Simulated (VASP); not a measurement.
NbTe2 under changes of volume

One of the cells (29.134 Å³/atom); the others are scaled copies at fixed shape and fractional positions:

```
Te Nb
1.0
     3.74510    0.00000    0.00000
    -1.87255    3.24335    0.00000
     0.00000    0.00000    7.19561
Te Nb
2 1
Direct
  0.33333 0.66667 0.25437
  0.66667 0.33333 0.74563
  0.00000 0.00000 0.00000
```

Measurements of this composition are mostly on another form, of space group No. 12.

| Quantity | Value |
| --- | --- |
| Program | VASP 6.6.1 |
| Functional | PBEsol |
| Potentials or basis | VASP PAW PBE potentials, release 64 (Te, Nb_sv) |
| Cutoff | 520 eV |
| k mesh | 8 × 8 × 4 |
| Occupations | fermi-dirac, width 0.05 eV |
| Spin | no spin polarisation |

| volume (Å³/atom) | energy over the lowest point (meV/atom) | pressure (GPa) | largest force (eV/Å) |
| --- | --- | --- | --- |
| 26.849 | 1.38 | 1.3 | 0.636 |
| 27.421 | 0.00 | -0.5 | 0.363 |
| 27.992 | 4.70 | -2.1 | 0.110 |
| 29.134 | ? | ? | ? |
| 29.706 | 49.16 | -6.0 | 0.544 |
| 30.277 | 72.35 | -7.0 | 0.732 |

Q: What does the run at 29.134 Å³/atom give?

A: Energy over the lowest point 29.83 meV/atom; pressure -4.8 GPa; largest force 0.342 eV/Å.

Worked out: A Birch-Murnaghan fit of order 3 (a polynomial in V^(-2/3)) to the other rows has its minimum at 27.26 Å³/atom with B0 = V·E''(V) = 84 GPa and B' = 4.4 at fixed shape and positions, which overstates the stiffness. It gives 29.81 meV/atom at 29.134 Å³/atom, against the run's 29.83, and -dE/dV = -4.8 GPa, against -4.8.

Energies are extrapolated to zero smearing.

Caveats: the PAW data sets were made with another functional, which shifts forces and pressure a little; this functional lacks dispersion, which binds the layers, so the pressure and a relaxed spacing across them are unreliable.

Time and hardware: 6 timed runs behind this (PBEsol equation of state; inputs of 3 atoms) took 45 to 50 s of wall time each (median 48 s), on one MPI rank of Intel Xeon Platinum 8488C (Sapphire Rapids). Launch command: `mpirun -np 1 vasp_std > vasp.out`. The hosts were shared with other jobs.
